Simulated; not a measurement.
# NbRh: the effect of functional

The system is NbRh.

```
Rh Nb
1.0
     2.84200    0.00000    0.00000
     0.00000    2.84200    0.00000
     0.00000    0.00000    3.80900
Rh Nb
1 1
Cartesian
  1.4210 1.4210 1.9045
  0.0000 0.0000 0.0000
```

Alike in all runs:

| Quantity | Value |
| --- | --- |
| Program | unnamed code |
| Task | projected density of states |
| Potentials or basis | built-in PAW |
| k mesh | 5 × 5 × 4 |
| Occupations | fermi-dirac, width 0.05 eV |
| Spin | no spin polarisation |

```tsv
functional	cutoff	pressure (GPa)
LDA	420 eV (not typed: the program's choice for these potentials)	-4.7
PBEsol	420 eV (not typed: the program's choice for these potentials)	0.2
r2SCAN	500 eV (not typed: the program's choice for these potentials)	4.9
HSE06	420 eV (not typed: the program's choice for these potentials)	1.1
PBE0	420 eV (not typed: the program's choice for these potentials)	1.3
r2SCAN0	500 eV (not typed: the program's choice for these potentials)	?
```

Question: What does the run with functional r2SCAN0 give?

Answer: Pressure -0.6 GPa.

Caveats: all runs use coarse meshes; the PAW data sets come from PBE, with cores solved anew for the run's functional, which leaves a small shift of forces and pressure; the density of states is complete only up to the lowest level of the last band computed; the thresholds are loose for stress (some runs).

Time and hardware: 6 timed runs behind this (inputs of 2 atoms) needed 1.3 to 19 s of wall time each (median 7.7 s), on 2 threads of Arm Neoverse V1. Launch command: `dft run input.yaml --threads 2 --pin off --max-ram 5632MiB --backend cpu --events-out ev --progress --plain --runs-dir out`. The hosts were shared, and the program was a development build.
